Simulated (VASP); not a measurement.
Write the native input for VASP 6.6.1 that does the following.

```
Task                   : single point
Functional             : PBE
Potentials or basis    : VASP PAW PBE potentials, release 64 (Mg, Se)
Cutoff                 : 520 eV
k mesh                 : 5 × 5 × 5
Occupations            : gaussian, width 0.01 eV
Spin                   : no spin polarisation
Dipole correction      : no
Further INCAR settings : ALGO = Normal; EDIFF = 1e-06; NBANDS = 11
```

The structure of MgSe lies in POSCAR:

```
MgSe
1.0
    0.0000000000      2.7255000000      2.7255000000
    2.7255000000      0.0000000000      2.7255000000
    2.7255000000      2.7255000000      0.0000000000
Mg Se
1 1
Direct
    0.0000000000      0.0000000000      0.0000000000
    0.5000000000      0.5000000000      0.5100000000
```

The input as run:

INCAR

```
SYSTEM = MgSe
ALGO     = Normal         ! electronic algorithm
EDIFF    = 1E-6           ! SCF threshold, eV
ENCUT    = 520            ! plane-wave cutoff, eV
GGA      = PE             ! functional
ISIF     = 2              ! what is computed and relaxed
ISMEAR   = 0              ! smearing method
LASPH    = .True.         ! aspherical terms in the spheres
LCHARG   = .True.         ! write CHGCAR
LELF     = .True.         ! ELF
LREAL    = .False.        ! projectors in reciprocal space
LVHAR    = .True.       
LWAVE    = .False.        ! write WAVECAR
NBANDS   = 11             ! bands
NELM     = 100            ! most SCF steps
PREC     = Accurate       ! precision mode
SIGMA    = 0.01           ! smearing width, eV
```

KPOINTS

```
k-points
0
Gamma
  5 5 5
  0 0 0
```

Potentials or basis: VASP PAW PBE potentials, release 64 (Mg, Se).

Command:

```bash
$ cat potpaw_PBE.64/Mg/POTCAR potpaw_PBE.64/Se/POTCAR > POTCAR
$ mpirun -np 1 vasp_std > vasp.out
```

It gave:

```yaml
Pressure: 2.1 GPa
Largest_force: 0.095 eV/Å
Band_gap_on_the_k_mesh: 2.20 eV, indirect (least direct gap 2.59 eV)
```

Caveat: an odd mesh through Γ misses points on the zone boundary, where band edges often lie.

It took 14 s on 1 thread of Intel(R) Xeon(R) Platinum 8259CL CPU @ 2.50GHz (Skylake/Cascade Lake) (shared host), peak memory 0.17 GiB.
